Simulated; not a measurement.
## Defects and dopants in La2TeI2

Calculated with a plane-wave PAW code (scalar-relativistic, PAW set soft_2), not measured. The host crystal, relaxed (Kohn–Sham gap 0.00 eV):

```cif
data_structure
_symmetry_space_group_name_H-M 'R-3m:H'
_symmetry_Int_Tables_number 166
_cell_length_a 4.4673
_cell_length_b 4.4673
_cell_length_c 32.9852
_cell_angle_alpha 90.000
_cell_angle_beta 90.000
_cell_angle_gamma 120.000
_cell_volume 570.08
loop_
_atom_site_label
_atom_site_type_symbol
_atom_site_symmetry_multiplicity
_atom_site_Wyckoff_symbol
_atom_site_fract_x
_atom_site_fract_y
_atom_site_fract_z
_atom_site_occupancy
I1 I 6 c 0.33333 0.66667 0.94748 1
La1 La 6 c 0.33333 0.66667 0.78000 1
Te1 Te 3 b 0.66667 0.33333 0.83333 1
```

Atoms are relaxed in small periodic supercells at the host's cell. Formation energies are those of the neutral defect, with atoms from and to the elements' standard states and no corrections; they are left out where an element with a U changes, an open 4f shell is known to end too high at times, atoms moved far or the cell holds a carrier in a band. Distances are those to the atoms of the nearest element, out to 1.25 times the shortest (mean and range); atoms of other elements can lie among them. They are left out where the atom moved off its site or the cell is too small to hold the shell. Moments under 0.05 μB aren't shown.

```csv
defect,method,host atoms,formation energy (eV),"nearest element, host → defect (Å)",notes
Te interstitial,PBEsol,25,?,?,b c
Cl on a I site,PBEsol,25,-0.98,–,a
I vacancy,PBEsol,25,3.21,3 La: 3.27 → 3.34,b
```

Notes: a, atoms kept the symmetry of the start, so a distorted state could lie lower; b, one start alone; c, one start site alone, and another structure may lie lower.

What does the calculation give for the withheld row?

formation energy (eV): 1.01; nearest element, host → defect (Å): 6 I: 3.11 → 3.51.

Among the PBEsol rows the formation energy rises in the order Cl on a I site (-0.98), Te interstitial (1.01), I vacancy (3.21).

Caveats: small cells.

Wall time of the runs, where recorded: PBEsol single point (3 runs, 25 atoms), 13 to 22 s each; PBEsol cell relaxation (3 runs, 5 atoms), 44 to 52 s each; PBEsol relaxation (3 runs, 24 to 26 atoms), 3 to 5.5 min each. They ran on 8 threads of Arm Neoverse V2 or Intel Xeon Platinum 8259CL (Skylake/Cascade Lake). Launch command: `dft run input.yaml --threads 8 --pin off --max-ram 14336MiB --backend cpu --events-out ev --progress --plain --runs-dir out`. Each time covers all that its run computed. The machines were shared, so the times are rough. The program was a development build.
